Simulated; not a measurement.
A run of the program:

Contents of input.yaml:

```yaml
crystal:
  lattice:
    - [4.133433, 0.0, 0.0]
    - [0.0, 4.133433, 0.0]
    - [0.0, 0.0, 4.133433]
  atoms:
    - { symbol: Nb, position: [0.0, 0.0, 0.0] }
    - { symbol: Ti, position: [0.5, 0.5, 0.0] }
    - { symbol: Ti, position: [0.5, 0.0, 0.5] }
    - { symbol: Ti, position: [0.0, 0.5, 0.5] }
hamiltonian:
  xc: pbesol
  pseudopotentials: { kind: paw }
kpoints:
  mp_grid: { grid: [6, 6, 6] }
scf:
  occupations: { method: fermi_dirac, width: 0.05 }
phonons:
  method: dfpt
```

Potentials or basis: built-in PAW.

Launch:

```bash
$ dft run input.yaml --threads 2 --pin off --max-ram 5632MiB --backend cpu --events-out ev --progress --plain --runs-dir out
```

Hardware: 2 threads of Intel(R) Xeon(R) Platinum 8375C CPU @ 2.90GHz (Ice Lake), on a shared host.

Question: Estimate the wall time of this run.

Answer: Run time: 29 s on 2 threads of Intel(R) Xeon(R) Platinum 8375C CPU @ 2.90GHz (Ice Lake) (shared host), peak memory 0.78 GiB. Counts: scf iterations 9, plane waves 1357, k points 64, bands 30.
